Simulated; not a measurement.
The system is NiTe2 (Melonite).

```
CELL_PARAMETERS angstrom
3.86100 0.00000 0.00000
-1.93050 3.34372 0.00000
0.00000 0.00000 5.29700
ATOMIC_POSITIONS crystal
Te 0.66667 0.33333 0.75000
Te 0.33333 0.66667 0.25000
Ni 0.00000 0.00000 0.00000
```

| Quantity | Value |
| --- | --- |
| Program | unnamed code |
| Task | relaxation of cell and atoms |
| Functional | PBEsol |
| Potentials or basis | built-in PAW |
| Cutoff | 420 eV (not typed: the program's choice for these potentials) |
| k mesh | 8 × 8 × 5 |
| Occupations | fermi-dirac, width 0.05 eV |
| Spin | collinear spin, ferromagnetic start |
| Starting moments | [0.0, 0.0, 1.0] μB |

At the start: volume 22.79 Å³/atom.

**Question.** Where does the relaxation end?

**Answer.** It ends after 6 steps and the volume is 21.76 Å³/atom (-4.5 %); space group P-3m1 (No. 164, to 0.05 Å); moment 0.00 μB per cell.

Step by step:
| step | energy change (eV) | largest force (eV/Å) | volume (Å³) |
| --- | --- | --- | --- |
| 1 | 0.0000 | 0.2209 | 68.38 |
| 2 | -0.0027 | 0.1596 | 62.57 |
| 3 | -0.0302 | 0.0431 | 65.80 |
| 4 | -0.0314 | 0.0076 | 65.43 |
| 5 | -0.0318 | 0.0030 | 65.29 |
| 6 | -0.0310 | 0.0029 | 65.29 |

Final structure:
```xyz
3
Lattice="3.8355 0.0000 0.0000 -1.9177 3.3216 0.0000 0.0000 0.0000 5.1245" Properties=species:S:1:pos:R:3 pbc="T T T"
Te    1.9177    1.1072    3.8297
Te    0.0000    2.2144    1.2948
Ni    0.0000    0.0000    0.0000
```

Caveat: the plane-wave basis is chosen anew once the cell has moved, so the energies of steps on either side of that aren't comparable; the PAW data sets come from PBE, with cores solved anew for the run's functional, which leaves a small shift of forces and pressure; the starting moments weren't kept.

The PBEsol cell relaxation behind this (3 atoms in its input) took 18 s (wall time) on 2 threads of Intel Xeon 6975P-C (Granite Rapids), with a peak memory of 0.53 GiB. Command: `dft run input.yaml --threads 2 --pin off --max-ram 5632MiB --backend cpu --events-out ev --progress --plain --runs-dir out`. The host was shared with other jobs. The program was a development build.
